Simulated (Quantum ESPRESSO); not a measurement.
# Cu3N (Pm-3m) in Quantum ESPRESSO: further runs

One crystal, Cu3N, is run at these levels: LDA; tasks: single point, equation of state.

Program: Quantum ESPRESSO 7.5. These are calculated values, not measurements. Logs are shortened: lines on timing, memory, paths and dates and some standing lists are left out, and cuts for length are marked.

## Step 1: The crystal as given

Symmetry: Pm-3m, No. 221, cubic system. The conventional cell has a = 3.807 Å, b = 3.807 Å, c = 3.807 Å, α = 90.00°, β = 90.00°, γ = 90.00°. Cu (site symmetry 4/mmm) is surrounded by 2 N at 1.90 Å. N (site symmetry m-3m) has 6 Cu at 1.90 Å as nearest neighbours.

## Step 2: Single point, LDA, 12.97 Å³/atom

Input file pw.in:

```
&CONTROL
  calculation = 'scf'
  prefix = 'pwscf'
  outdir = './tmp'
  pseudo_dir = './pseudo'
  tstress = .true.
  disk_io = 'nowf'
/
&SYSTEM
  ibrav = 0
  nat = 4
  ntyp = 2
  ecutwfc = 56
  ecutrho = 448
  nbnd = 42
  occupations = 'smearing'
  smearing = 'fd'
  degauss = 0.00367493
/
&ELECTRONS
  conv_thr = 8d-10
  electron_maxstep = 120
  mixing_beta = 0.5
/
ATOMIC_SPECIES
Cu    63.5460 cu_lda_v1.2.uspp.F.UPF
N     14.0070 n_lda_v1.2.uspp.F.UPF
CELL_PARAMETERS angstrom
   3.7292843159    0.0000000000    0.0000000000
   0.0000000000    3.7292843159    0.0000000000
   0.0000000000    0.0000000000    3.7292843159
ATOMIC_POSITIONS crystal
Cu     0.0000000000    0.0000000000    0.5000000000
Cu     0.0000000000    0.5000000000    0.0000000000
Cu     0.5000000000    0.0000000000    0.0000000000
N      0.0000000000    0.0000000000    0.0000000000
K_POINTS automatic
7 7 7 0 0 0
```

Potentials or basis: GBRV 1.5 LDA.

Launch:

```sh
> OMP_NUM_THREADS=1 mpirun -n 2 pw.x -nk 2 -in pw.in > pw.out
```

pw.out:

```text
This program is part of the open-source Quantum ESPRESSO suite
     for quantum simulation of materials; please cite
[... 13 lines left out ...]
     --------------------
     sticks:   dense  smooth     PW     G-vecs:    dense   smooth      PW
     Sum        1765     885    261                56019    19837    3191

     Using Slab Decomposition

     bravais-lattice index     =            0
     lattice parameter (alat)  =       7.0473  a.u.
     unit-cell volume          =     350.0041 (a.u.)^3
     number of atoms/cell      =            4
     number of atomic types    =            2
     number of electrons       =        62.00
     number of Kohn-Sham states=           42
     kinetic-energy cutoff     =      56.0000  Ry
     charge density cutoff     =     448.0000  Ry
     scf convergence threshold =      8.0E-10
     mixing beta               =       0.5000
     number of iterations used =            8  plain     mixing
     Exchange-correlation= SLA  PZ   NOGX NOGC
                           (   1   1   0   0   0   0   0)

     celldm(1)=   7.047326  celldm(2)=   0.000000  celldm(3)=   0.000000
     celldm(4)=   0.000000  celldm(5)=   0.000000  celldm(6)=   0.000000

     crystal axes: (cart. coord. in units of alat)
               a(1) = (   1.000000   0.000000   0.000000 )
               a(2) = (   0.000000   1.000000   0.000000 )
               a(3) = (   0.000000   0.000000   1.000000 )

     reciprocal axes: (cart. coord. in units 2 pi/alat)
               b(1) = (  1.000000  0.000000  0.000000 )
               b(2) = (  0.000000  1.000000  0.000000 )
               b(3) = (  0.000000  0.000000  1.000000 )

     PseudoPot. # 1 for Cu read from file:
     cu_lda_v1.2.uspp.F.UPF
     Pseudo is Ultrasoft + core correction, Zval = 19.0
     Generated by new atomic code, or converted to UPF format
     Using radial grid of  867 points,  6 beta functions with:
                l(1) =   0
                l(2) =   0
                l(3) =   1
                l(4) =   1
                l(5) =   2
                l(6) =   2
     Q(r) pseudized with  8 coefficients,  rinner =    1.150   1.150   1.150
                                                       1.150   1.150

     PseudoPot. # 2 for N  read from file:
     n_lda_v1.2.uspp.F.UPF
     Pseudo is Ultrasoft + core correction, Zval =  5.0
     Generated by new atomic code, or converted to UPF format
     Using radial grid of  729 points,  4 beta functions with:
                l(1) =   0
                l(2) =   0
                l(3) =   1
                l(4) =   1
     Q(r) pseudized with  8 coefficients,  rinner =    0.900   0.900   0.900

     atomic species   valence    mass     pseudopotential
     Cu               19.00    63.54600     Cu( 1.00)
     N                 5.00    14.00700     N ( 1.00)

     48 Sym. Ops., with inversion, found

   Cartesian axes

     site n.     atom                  positions (alat units)
         1        Cu     tau(   1) = (   0.0000000   0.0000000   0.5000000  )
         2        Cu     tau(   2) = (   0.0000000   0.5000000   0.0000000  )
         3        Cu     tau(   3) = (   0.5000000   0.0000000   0.0000000  )
         4        N      tau(   4) = (   0.0000000   0.0000000   0.0000000  )

     number of k points=    20  Fermi-Dirac smearing, width (Ry)=  0.0037
                       cart. coord. in units 2pi/alat
        k(    1) = (   0.0000000   0.0000000   0.0000000), wk =   0.0058309
        k(    2) = (   0.0000000   0.0000000   0.1428571), wk =   0.0349854
        k(    3) = (   0.0000000   0.0000000   0.2857143), wk =   0.0349854
        k(    4) = (   0.0000000   0.0000000   0.4285714), wk =   0.0349854
        k(    5) = (   0.0000000   0.1428571   0.1428571), wk =   0.0699708
        k(    6) = (   0.0000000   0.1428571   0.2857143), wk =   0.1399417
[... 12 lines left out ...]
        k(   19) = (   0.2857143   0.4285714   0.4285714), wk =   0.1399417
        k(   20) = (   0.4285714   0.4285714   0.4285714), wk =   0.0466472

     Dense  grid:    56019 G-vectors     FFT dimensions: (  48,  48,  48)

     Smooth grid:    19837 G-vectors     FFT dimensions: (  36,  36,  36)

     Check: negative core charge=   -0.000002

     Initial potential from superposition of free atoms

     starting charge      59.0000, renormalised to      62.0000
     Starting wfcs are   43 randomized atomic wfcs

     Self-consistent Calculation

     iteration #  1     ecut=    56.00 Ry     beta= 0.50
     Davidson diagonalization with overlap
     ethr =  1.00E-02,  avg # of iterations =  6.8

     total energy              =   -1221.88230831 Ry
     estimated scf accuracy    <      16.34291700 Ry

     iteration #  2     ecut=    56.00 Ry     beta= 0.50
     Davidson diagonalization with overlap
     ethr =  1.00E-02,  avg # of iterations =  3.2

     total energy              =   -1229.10154582 Ry
     estimated scf accuracy    <      20.81639476 Ry

     iteration #  3     ecut=    56.00 Ry     beta= 0.50
     Davidson diagonalization with overlap
     ethr =  1.00E-02,  avg # of iterations =  2.1

     total energy              =   -1230.78743930 Ry
     estimated scf accuracy    <       1.94503924 Ry

     iteration #  4     ecut=    56.00 Ry     beta= 0.50
     Davidson diagonalization with overlap
     ethr =  3.14E-03,  avg # of iterations =  1.1

     total energy              =   -1230.85799534 Ry
     estimated scf accuracy    <       0.71500699 Ry

     iteration #  5     ecut=    56.00 Ry     beta= 0.50
     Davidson diagonalization with overlap
     ethr =  1.15E-03,  avg # of iterations =  1.0

     total energy              =   -1230.82957032 Ry
     estimated scf accuracy    <       0.70351878 Ry

     iteration #  6     ecut=    56.00 Ry     beta= 0.50
     Davidson diagonalization with overlap
     ethr =  1.13E-03,  avg # of iterations =  1.0

     total energy              =   -1231.49813514 Ry
     estimated scf accuracy    <       0.50331828 Ry

     iteration #  7     ecut=    56.00 Ry     beta= 0.50
     Davidson diagonalization with overlap
     ethr =  8.12E-04,  avg # of iterations =  2.6
[... 102 lines left out ...]
     iteration # 22     ecut=    56.00 Ry     beta= 0.50
     Davidson diagonalization with overlap
     ethr =  1.73E-08,  avg # of iterations =  2.0

     total energy              =   -1230.72188671 Ry
     estimated scf accuracy    <       0.00000110 Ry

     iteration # 23     ecut=    56.00 Ry     beta= 0.50
     Davidson diagonalization with overlap
     ethr =  1.77E-09,  avg # of iterations =  1.2

     total energy              =   -1230.72188689 Ry
     estimated scf accuracy    <       0.00000007 Ry

     iteration # 24     ecut=    56.00 Ry     beta= 0.50
     Davidson diagonalization with overlap
     ethr =  1.10E-10,  avg # of iterations =  2.0

     total energy              =   -1230.72188690 Ry
     estimated scf accuracy    <          5.2E-09 Ry

     iteration # 25     ecut=    56.00 Ry     beta= 0.50
     Davidson diagonalization with overlap
     ethr =  8.31E-12,  avg # of iterations =  2.0

     total energy              =   -1230.72188690 Ry
     estimated scf accuracy    <          9.9E-10 Ry

     iteration # 26     ecut=    56.00 Ry     beta= 0.50
     Davidson diagonalization with overlap
     ethr =  1.59E-12,  avg # of iterations =  2.0

     End of self-consistent calculation

          k = 0.0000 0.0000 0.0000 (  2517 PWs)   bands (ev):

  -100.5028-100.4929-100.4929 -58.5608 -58.5608 -58.5608 -58.2468 -58.2468
   -58.2468 -58.2422 -58.2422 -58.2422  -5.8566   5.7340   6.2373   6.2373
     6.2373   7.1509   7.1509   7.1509   7.6486   7.6486   8.6451   8.6451
     8.8907   8.8907   8.8907   9.4641   9.4641   9.4641   9.5338  12.7736
    16.9524  16.9524  18.1033  18.1033  18.1033  23.9946  23.9946  23.9946
    24.6631  27.4652

          k = 0.0000 0.0000 0.1429 (  2485 PWs)   bands (ev):

  -100.5023-100.4934-100.4929 -58.5606 -58.5606 -58.5604 -58.2473 -58.2467
   -58.2467 -58.2426 -58.2426 -58.2423  -5.7704   5.3272   6.0051   6.0051
     6.0703   7.1738   7.3781   7.3781   7.6618   7.7427   8.6472   8.8663
     8.8922   8.8922   8.9275   9.4643   9.4767   9.5262   9.5262  12.9895
    15.9832  17.0771  18.2113  18.2113  19.2800  22.8837  23.1437  23.1437
    25.2198  27.5854

          k = 0.0000 0.0000 0.2857 (  2493 PWs)   bands (ev):

  -100.5012-100.4945-100.4929 -58.5600 -58.5600 -58.5595 -58.2485 -58.2464
   -58.2464 -58.2434 -58.2434 -58.2424  -5.5636   4.1928   5.6698   5.6698
     6.4673   7.2280   7.6543   7.6769   7.6769   7.9894   8.6498   8.8088
     8.8949   8.8949   9.0040   9.3163   9.4646   9.7004   9.7004  13.3060
    15.1140  17.4742  18.4810  18.4810  21.0374  21.1172  21.8517  21.8517
    26.3613  27.9409

          k = 0.0000 0.0000 0.4286 (  2464 PWs)   bands (ev):

  -100.4998-100.4959-100.4929 -58.5596 -58.5596 -58.5587 -58.2495 -58.2459
   -58.2459 -58.2443 -58.2443 -58.2425  -5.3822   3.4368   5.4726   5.4726
     7.0339   7.2745   7.5518   7.8220   7.8220   8.2629   8.6414   8.7323
     8.7596   8.8959   8.8959   9.1243   9.4649   9.8748   9.8748  13.2979
    14.9149  18.1849  18.7489  18.7489  19.4735  21.0050  21.0050  23.1009
    25.9841  28.4500

          k = 0.0000 0.1429 0.1429 (  2476 PWs)   bands (ev):

  -100.5019-100.4935-100.4932 -58.5651 -58.5603 -58.5553 -58.2501 -58.2466
   -58.2458 -58.2438 -58.2429 -58.2398  -5.6839   5.2141   5.3224   5.8228
     6.2535   7.2805   7.4772   7.4928   7.7127   7.7922   8.7665   8.7994
     8.8422   8.9321   8.9391   9.3866   9.4134   9.6670   9.7379  13.2176
    16.0872  16.1442  18.3227  18.5552  20.2542  21.3240  22.5914  23.8907
    25.5254  27.2747
[... 102 lines left out ...]
  -100.4987-100.4949-100.4949 -58.5906 -58.5430 -58.5430 -58.2604 -58.2586
   -58.2586 -58.2328 -58.2328 -58.2311  -4.9623   3.8666   3.8666   3.9627
     7.4457   7.8532   7.8892   7.8892   8.3189   8.3189   8.4843   8.4843
     8.6402   8.8240   9.0283   9.0283   9.4561  10.6313  10.6313  14.1181
    14.8642  14.8642  16.8472  19.0054  19.0054  21.4887  24.9243  24.9243
    26.1941  27.6519

          k = 0.2857 0.2857 0.4286 (  2456 PWs)   bands (ev):

  -100.4977-100.4959-100.4949 -58.5957 -58.5428 -58.5375 -58.2634 -58.2620
   -58.2591 -58.2323 -58.2298 -58.2284  -4.7724   3.2341   3.7774   3.8601
     7.6709   7.8703   7.9536   8.0703   8.2577   8.3583   8.4692   8.5557
     8.6201   8.9465   9.0787   9.3430   9.3944  10.3389  11.0706  13.7946
    13.8987  14.8207  17.4154  18.7484  19.3009  20.6123  25.4125  25.7933
    27.0150  27.4159

          k = 0.2857 0.4286 0.4286 (  2452 PWs)   bands (ev):

  -100.4969-100.4960-100.4956 -58.6015 -58.5403 -58.5339 -58.2669 -58.2627
   -58.2626 -58.2292 -58.2291 -58.2250  -4.5787   3.1685   3.1810   3.7365
     7.6245   8.0189   8.0406   8.1253   8.1894   8.3505   8.3626   8.8124
     8.8155   8.9772   9.1151   9.3512   9.9703  10.5623  11.1720  12.4186
    14.1318  14.1885  17.6578  19.0799  19.6441  19.6609  24.5622  27.4719
    28.0887  28.7222

          k = 0.4286 0.4286 0.4286 (  2467 PWs)   bands (ev):

  -100.4965-100.4960-100.4960 -58.6079 -58.5338 -58.5338 -58.2670 -58.2668
   -58.2668 -58.2251 -58.2251 -58.2249  -4.3805   3.1029   3.1029   3.1274
     7.5113   8.1064   8.1323   8.1323   8.1964   8.1964   8.2311   9.0629
     9.0629   9.2659   9.2659   9.4326  10.4931  11.1674  11.1674  12.6523
    12.6523  12.8898  18.1314  19.1660  19.6729  19.6729  23.4689  28.7254
    28.7254  30.6996

     the Fermi energy is    11.6399 ev

!    total energy              =   -1230.72188690 Ry
     estimated scf accuracy    <          2.7E-11 Ry
     smearing contrib. (-TS)   =      -0.00000157 Ry
     internal energy E=F+TS    =   -1230.72188533 Ry

     The total energy is F=E-TS. E is the sum of the following terms:
     one-electron contribution =   -1010.79001457 Ry
     hartree contribution      =     533.05785510 Ry
     xc contribution           =    -120.10447835 Ry
     ewald contribution        =    -632.88524750 Ry

     convergence has been achieved in  26 iterations

     Computing stress (Cartesian axis) and pressure

          total   stress  (Ry/bohr**3)                   (kbar)     P=       -5.77
  -0.00003923   0.00000000   0.00000000           -5.77        0.00        0.00
   0.00000000  -0.00003923   0.00000000            0.00       -5.77        0.00
   0.00000000   0.00000000  -0.00003923            0.00        0.00       -5.77

=------------------------------------------------------------------------------=
   JOB DONE.
=------------------------------------------------------------------------------=
```

Run time: 42 s. Hardware: 2 MPI ranks of Arm Neoverse V2, shared host; peak memory 0.36 GiB.

Results:

| Property | Result |
| --- | --- |
| Free energy | -16744.8243 eV |
| Pressure | -0.6 GPa |
| Band gap on the k mesh | 0.89 eV, indirect (least direct gap 1.25 eV) |

Caveat: an odd mesh through Γ misses points on the zone boundary, where band edges often lie.

## Step 3: Single point, LDA, 13.24 Å³/atom

Changes to pw.in since step 2:

```diff
@@ -28,5 +28,5 @@
 CELL_PARAMETERS angstrom
-   3.7292843159    0.0000000000    0.0000000000
-   0.0000000000    3.7292843159    0.0000000000
-   0.0000000000    0.0000000000    3.7292843159
+   3.7555477468    0.0000000000    0.0000000000
+   0.0000000000    3.7555477468    0.0000000000
+   0.0000000000    0.0000000000    3.7555477468
 ATOMIC_POSITIONS crystal
```

Potentials or basis: GBRV 1.5 LDA.

Launch:

```sh
> OMP_NUM_THREADS=1 mpirun -n 2 pw.x -nk 2 -in pw.in > pw.out
```

It took 40 s on 2 MPI ranks of Arm Neoverse V2, shared host; peak memory 0.36 GiB.

Results (log left out):

```
Free energy            : -16744.8129 eV
Pressure               : -3.5 GPa
Band gap on the k mesh : 0.92 eV, indirect (least direct gap 1.28 eV)
```

Caveat: an odd mesh through Γ misses points on the zone boundary, where band edges often lie.

## Step 4: Single point, LDA, 13.52 Å³/atom

Changes to pw.in since step 3:

```diff
@@ -28,5 +28,5 @@
 CELL_PARAMETERS angstrom
-   3.7555477468    0.0000000000    0.0000000000
-   0.0000000000    3.7555477468    0.0000000000
-   0.0000000000    0.0000000000    3.7555477468
+   3.7814488946    0.0000000000    0.0000000000
+   0.0000000000    3.7814488946    0.0000000000
+   0.0000000000    0.0000000000    3.7814488946
 ATOMIC_POSITIONS crystal
```

Launch:

```sh
> OMP_NUM_THREADS=1 mpirun -n 2 pw.x -nk 2 -in pw.in > pw.out
```

Run time: 40 s. Hardware: 2 MPI ranks of Arm Neoverse V2, shared host; peak memory 0.38 GiB.

The run converged. Its results:

```
Free energy            : -16744.7823 eV
Pressure               : -6.1 GPa
Band gap on the k mesh : 0.95 eV, indirect (least direct gap 1.32 eV)
```

Caveat: an odd mesh through Γ misses points on the zone boundary, where band edges often lie.

## Step 5: Single point, LDA, 13.79 Å³/atom

Changes to pw.in since step 4:

```diff
@@ -28,5 +28,5 @@
 CELL_PARAMETERS angstrom
-   3.7814488946    0.0000000000    0.0000000000
-   0.0000000000    3.7814488946    0.0000000000
-   0.0000000000    0.0000000000    3.7814488946
+   3.8070000000    0.0000000000    0.0000000000
+   0.0000000000    3.8070000000    0.0000000000
+   0.0000000000    0.0000000000    3.8070000000
 ATOMIC_POSITIONS crystal
```

Launch:

```sh
> OMP_NUM_THREADS=1 mpirun -n 2 pw.x -nk 2 -in pw.in > pw.out
```

It took 43 s on 2 MPI ranks of Arm Neoverse V2, shared host; peak memory 0.38 GiB.

The run converged. Its results:

| Quantity | Value |
| --- | --- |
| Free energy | -16744.7347 eV |
| Pressure | -8.5 GPa |
| Band gap on the k mesh | 0.98 eV, indirect (least direct gap 1.35 eV) |

Caveat: an odd mesh through Γ misses points on the zone boundary, where band edges often lie.

## Step 6: Single point, LDA, 14.07 Å³/atom

Changes to pw.in since step 5:

```diff
@@ -28,5 +28,5 @@
 CELL_PARAMETERS angstrom
-   3.8070000000    0.0000000000    0.0000000000
-   0.0000000000    3.8070000000    0.0000000000
-   0.0000000000    0.0000000000    3.8070000000
+   3.8322126553    0.0000000000    0.0000000000
+   0.0000000000    3.8322126553    0.0000000000
+   0.0000000000    0.0000000000    3.8322126553
 ATOMIC_POSITIONS crystal
```

Potentials or basis: GBRV 1.5 LDA.

Launch:

```sh
> OMP_NUM_THREADS=1 mpirun -n 2 pw.x -nk 2 -in pw.in > pw.out
```

Wall time 40 s (2 MPI ranks of Arm Neoverse V2, shared host); peak memory 0.38 GiB.

The run converged. Its results:

```
Free energy            : -16744.6721 eV
Pressure               : -10.6 GPa
Band gap on the k mesh : 1.01 eV, indirect (least direct gap 1.39 eV)
```

Caveat: an odd mesh through Γ misses points on the zone boundary, where band edges often lie.

## Step 7: Single point, LDA, 14.35 Å³/atom

Changes to pw.in since step 6:

```diff
@@ -28,5 +28,5 @@
 CELL_PARAMETERS angstrom
-   3.8322126553    0.0000000000    0.0000000000
-   0.0000000000    3.8322126553    0.0000000000
-   0.0000000000    0.0000000000    3.8322126553
+   3.8570978503    0.0000000000    0.0000000000
+   0.0000000000    3.8570978503    0.0000000000
+   0.0000000000    0.0000000000    3.8570978503
 ATOMIC_POSITIONS crystal
```

Launch:

```sh
> OMP_NUM_THREADS=1 mpirun -n 2 pw.x -nk 2 -in pw.in > pw.out
```

Wall time 46 s (2 MPI ranks of Arm Neoverse V2, shared host); peak memory 0.38 GiB.

It converged, with:

```yaml
Free_energy: -16744.5959 eV
Pressure: -12.3 GPa
Band_gap_on_the_k_mesh: 1.04 eV, indirect (least direct gap 1.42 eV)
```

Caveat: an odd mesh through Γ misses points on the zone boundary, where band edges often lie.

## Step 8: Single point, LDA, 14.62 Å³/atom

Changes to pw.in since step 7:

```diff
@@ -28,5 +28,5 @@
 CELL_PARAMETERS angstrom
-   3.8570978503    0.0000000000    0.0000000000
-   0.0000000000    3.8570978503    0.0000000000
-   0.0000000000    0.0000000000    3.8570978503
+   3.8816660150    0.0000000000    0.0000000000
+   0.0000000000    3.8816660150    0.0000000000
+   0.0000000000    0.0000000000    3.8816660150
 ATOMIC_POSITIONS crystal
```

Launch:

```sh
> OMP_NUM_THREADS=1 mpirun -n 2 pw.x -nk 2 -in pw.in > pw.out
```

Wall time 43 s (2 MPI ranks of Arm Neoverse V2, shared host); peak memory 0.4 GiB.

The run converged. Its results:

| Property | Result |
| --- | --- |
| Free energy | -16744.5080 eV |
| Pressure | -13.9 GPa |
| Band gap on the k mesh | 1.08 eV, indirect (least direct gap 1.46 eV) |

Caveat: an odd mesh through Γ misses points on the zone boundary, where band edges often lie.

## Step 9: Equation of state, LDA

Potentials or basis: GBRV 1.5 LDA.

No new run: the results of the series are fitted here.

What came out:

```
Equilibrium volume : 12.95 Å³/atom (rough: see the caveat)
Bulk modulus       : 148 GPa (rough)
```

Energy against volume, from the lowest point:
| volume (Å³/atom) | energy (meV/atom) |
| --- | --- |
| 12.966 | 0.00 |
| 13.242 | 2.86 |
| 13.518 | 10.49 |
| 13.794 | 22.40 |
| 14.070 | 38.06 |
| 14.346 | 57.09 |
| 14.622 | 79.08 |

Caveat: the minimum lies near or beyond the end of the volumes run; the run has no spin polarisation.
